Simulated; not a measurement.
Runs of the program on SnSe2. It takes space group P-3m1 (No. 164, trigonal). Conventional cell: a = 3.811 Å, b = 3.811 Å, c = 6.136 Å, α = 90.00°, β = 90.00°, γ = 120.00°. Around Sn (site symmetry -3m) lie 6 Se at 2.68 Å. Around Se (site symmetry 3m) lie 3 Sn at 2.68 Å.

| task | level | cell | k mesh | cutoff (eV) | mesh quality | gap on the mesh (eV) | pressure (GPa) | relaxed volume (Å³/atom) |
| --- | --- | --- | --- | --- | --- | --- | --- | --- |
| single point | PBE | as given | 8 × 8 × 5 | 500 | not flagged | 0.81 | 5.5 | - |
| relaxation of cell and atoms | LDA | relaxed | 8 × 8 × 5 | 420 | not flagged | - | 0.0 | (a) |
| relaxation of cell and atoms | BLYP+D3(BJ) | relaxed | 8 × 8 × 5 | 420 | not flagged | 0.16 | 0.0 | 25.34 |
| relaxation of cell and atoms | r2SCAN50 | relaxed | 4 × 4 × 3 | 500 | coarse | (c) | 0.0 | 27.30 |
| relaxation of cell and atoms | RPBE | relaxed | 8 × 8 × 5 | 420 | not flagged | (b) | 0.0 | 35.91 |

Alike in all rows: potentials or basis built-in PAW; no spin polarisation; smearing fermi-dirac 0.05 eV.

Problem. Estimate the missing entries.

Solution. (a) 24.57; (b) 0.84; (c) 3.82.

Caveats: some runs use coarse meshes; odd divisions of the mesh miss points on the zone boundary, where band edges often lie, so the gap on the mesh can be too wide (some runs); spin-orbit coupling is left out, which moves the levels of the heavy elements (some runs); the plane-wave basis is chosen anew once the cell has moved, so the energies of steps on either side of that aren't comparable (some runs); the PAW data sets come from PBE, with cores solved anew for the run's functional, which leaves a small shift of forces and pressure (some runs); this functional lacks dispersion, which binds the layers, so the pressure and a relaxed spacing across them are unreliable (some runs); the volume moved by over 15 % (some runs); this functional lacks dispersion, which binds the layers, so the pressure and a relaxed spacing across them are unreliable, and here the layers came unbound (some runs).

A k mesh can miss the band edges, and the runs leave out spin-orbit coupling on Se, Sn.

Wall times with 3 atoms in the input: PBE single point, 3 s; LDA cell relaxation, 15 s; BLYP+D3(BJ) cell relaxation, 19 s; RPBE cell relaxation, 40 s; r2SCAN50 cell relaxation, 3.8 min. They ran on 2 threads of Arm Neoverse V1. Launch command of the longest: `dft run input.yaml --threads 2 --pin off --max-ram 5632MiB --backend cpu --events-out ev --progress --plain --runs-dir out`. Each time covers all that its run computed. The hosts were shared, so the times are rough. The program was a development build.
